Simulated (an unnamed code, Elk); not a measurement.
**MgAu: levels along high-symmetry lines**

```xyz
2
Lattice="3.2735 0.0000 0.0000 0.0000 3.2735 0.0000 0.0000 0.0000 3.2735" Properties=species:S:1:pos:R:3 pbc="T T T"
Mg    1.6368    1.6368    1.6368
Au    0.0000    0.0000    0.0000
```

Atom numbers follow the list: Mg1, Au2.

The cell is the one relaxed in the Materials Project (mp-437), not relaxed further here; entries there can be hypothetical.

Spin–orbit coupling is left out, though it moves levels of the heavy atoms by tenths of an eV or more.

These are results of DFT, PBE, all-electron APW+lo, Dirac cores, scalar-relativistic bands (Elk 11.2.3 with local patches), not measurements.

Sampling and basis: a Γ-centred 9×9×9 k mesh, Fermi–Dirac smearing of 0.0816 eV, R·Kmax = 8 on the mean sphere radius, lmax = 10, no spin polarisation; Elk's stock basis has no local orbital for empty d or f shells, so empty levels can lie too high; the unnamed code's LAPW agrees with Elk's plain run of this crystal in finding no gap (where the two part, Elk's levels and gaps are left out).

Points in fractions of the reciprocal vectors of this cell: Γ (0, 0, 0), X (0, 0.5, 0), M (0.5, 0.5, 0), R (0.5, 0.5, 0.5). The path joins them by straight lines in the order Γ–X–M–Γ–R–X–R–M; legs that retrace an earlier one aren't tabulated. Energies are in eV from the Fermi level.

Metal or insulator at this level of theory?

No gap opens: metallic or semimetallic.

Tabulate bands 17 to 23, counted from the lowest band of the run, along the path.


```
k (1/Å)  point  band 17  band 18  band 19  band 20  band 21  band 22  band 23
   0.00      Γ    -5.80    -4.07    -4.07    -4.07     5.33     5.33     5.33
   0.19           -5.73    -4.14    -4.14    -4.06     4.07     5.55     5.55
   0.38           -5.51    -4.33    -4.33    -4.04     1.99     6.16     6.16
   0.58           -5.17    -4.54    -4.54    -4.01    -0.02     7.06     7.06
   0.77           -4.70    -4.70    -4.70    -3.99    -1.72     7.71     8.05
   0.96      X    -4.75    -4.75    -4.29    -3.98    -2.60     7.58     8.61
   1.15           -5.17    -4.74    -4.05    -3.79    -2.59     7.22     7.30
   1.34           -5.19    -4.72    -4.23    -3.05    -2.55     4.99     6.41
   1.54           -4.68    -4.58    -4.43    -2.44    -2.29     2.78     5.23
   1.73           -4.66    -4.59    -3.73    -2.12    -1.63     0.76     4.25
   1.92      M    -4.65    -4.65    -3.35    -1.35    -1.35    -0.66     3.85
   2.15           -4.62    -4.61    -3.75    -2.87    -0.80     0.65     4.46
   2.37           -4.53    -4.51    -4.42    -4.26     0.31     1.60     6.23
   2.60           -5.01    -4.74    -4.40    -4.36     1.65     2.32     7.91
   2.82           -5.45    -4.47    -4.25    -4.22     3.10     3.27     6.53
   3.05           -5.71    -4.18    -4.12    -4.11     4.51     4.53     5.64
   3.28      Γ    -5.80    -4.07    -4.07    -4.07     5.33     5.33     5.33
   3.51           -5.72    -4.15    -4.14    -4.14     4.78     4.81     4.81
   3.75           -5.50    -4.37    -4.34    -4.34     3.91     3.91     3.97
   3.99           -5.17    -4.63    -4.63    -4.57     3.16     3.16     3.49
   4.23           -5.20    -4.50    -4.50    -4.19     2.65     2.65     3.38
   4.46           -5.54    -3.99    -3.99    -2.56     2.30     2.30     3.50
   4.70           -5.80    -3.51    -3.51    -0.26     2.06     2.06     3.62
   4.94      R    -5.90    -3.31    -3.31     1.96     1.96     1.96     2.45
   5.17           -5.78    -3.57    -3.42     0.07     1.33     2.43     3.91
   5.39           -5.47    -4.13    -3.86    -1.52     0.03     3.63     4.58
   5.62           -5.30    -4.70    -4.52    -2.25    -1.33     5.16     5.18
   5.84           -5.15    -5.07    -4.36    -2.57    -2.50     6.09     6.78
   6.07           -5.20    -4.84    -4.08    -3.62    -2.58     7.29     7.48
   6.30      X    -4.75    -4.75    -4.29    -3.98    -2.60     7.58     8.61
   7.65      R    -5.90    -3.31    -3.31     1.96     1.96     1.96     2.45
   7.89           -5.76    -3.72    -3.32     0.51     1.31     1.31     4.43
   8.13           -5.39    -4.61    -3.34    -0.27     0.14     0.14     4.10
   8.37           -4.91    -4.91    -3.35    -0.90    -0.90    -0.57     3.91
   8.61      M    -4.65    -4.65    -3.35    -1.35    -1.35    -0.66     3.85
```

Wall-clock times with 2 atoms in the input: unnamed code, 38 s on one thread of Arm Neoverse V1. Some hosts were shared, so the times are rough. The unnamed code was a development build.
